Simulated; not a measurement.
## MoPt: the effect of functional

MoPt:

```
Pt Mo
1.0
     2.76388    0.00000    0.00000
    -1.38194    2.39359    0.00000
     0.00000    0.00000    4.43467
Pt Mo
1 1
Direct
  0.33333 0.66667 0.50000
  0.66667 0.33333 0.00000
```

The cell comes from a database or a generator and needn't be the stable form of this composition.

The cell isn't the ideal one: volume scaled by 0.94.

Alike in all runs:

```yaml
Program: an electronic-structure code
Task: single point
Potentials_or_basis: built-in PAW
k_mesh: 11 × 11 × 6
Occupations: fermi-dirac, width 0.05 eV
Spin: no spin polarisation
```

Q: One run gave: pressure 1.2 GPa. Which functional did it use?
A. LDA
B. r2SCAN
C. PBEsol

A: A.

| functional | cutoff | pressure (GPa) |
| --- | --- | --- |
| LDA | 420 eV (not typed: the program's choice for these potentials) | 1.2 |
| PBEsol | 420 eV (not typed: the program's choice for these potentials) | 6.6 |
| r2SCAN | 500 eV (not typed: the program's choice for these potentials) | 11.7 |

Caveats: the PAW data sets come from PBE, with cores solved anew for the run's functional, which leaves a small shift of forces and pressure.

Runs at the PBE level aren't shown here.

Wall times with 2 atoms in the input: PBEsol single point, 2.3 s; LDA single point, 2.5 s; r2SCAN single point, 7 s. They ran on 2 threads of Intel Xeon at 2.7 GHz. Each time covers all that its run computed. The hosts were shared with other jobs. The program was a development build.
